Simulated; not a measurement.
The system is MgSi.

```
Si Mg
1.0
     2.90839    0.00000    0.00000
     0.00000    2.90839    0.00000
     0.00000    0.00000    4.10343
Si Mg
1 1
Direct
  0.50000 0.50000 0.50000
  0.00000 0.00000 0.00000
```

The cell comes from a database or a generator and needn't be the stable form of this composition.

* Program: an electronic-structure code
* Task: relaxation of cell and atoms
* Functional: PBE
* Potentials or basis: built-in PAW
* Cutoff: 420 eV (not typed: the program's choice for these potentials)
* k mesh: 9 × 9 × 7
* Occupations: fermi-dirac, width 0.05 eV
* Spin: no spin polarisation

At the start: volume 17.35 Å³/atom.

Task: How do energy, volume and symmetry change on relaxing?

Result: It ends after 6 steps and the volume is 17.58 Å³/atom (+1.3 %); space group P4/mmm (No. 123, to 0.05 Å).

The path:
```tsv
step	energy change (eV)	largest force (eV/Å)	volume (Å³)
1	0.0000	0.0000	34.71
2	-0.0327	0.0000	34.69
3	-0.0339	0.0000	35.17
4	-0.0339	0.0000	35.16
5	-0.0339	0.0000	35.15
6	-0.0340	0.0000	35.15
```

Final structure:
```yaml
crystal:
  lattice:
    - [2.99643, 0.00000, 0.00000]
    - [0.00000, 2.99643, 0.00000]
    - [0.00000, 0.00000, 3.91502]
  atoms:
    - { symbol: Si, position: [0.50000, 0.50000, 0.50000] }
    - { symbol: Mg, position: [0.00000, 0.00000, 0.00000] }
```

Caveat: the plane-wave basis is chosen anew once the cell has moved, so the energies of steps on either side of that aren't comparable.

Timing: the PBE cell relaxation behind this (2 atoms in its input) took 5.3 s (wall time) on 2 threads of Arm Neoverse V1, with a peak memory of 0.31 GiB. Launch command: `dft run input.yaml --threads 2 --pin off --max-ram 5632MiB --backend cpu --events-out ev --progress --plain --runs-dir out`. The host was shared, and the program was a development build.
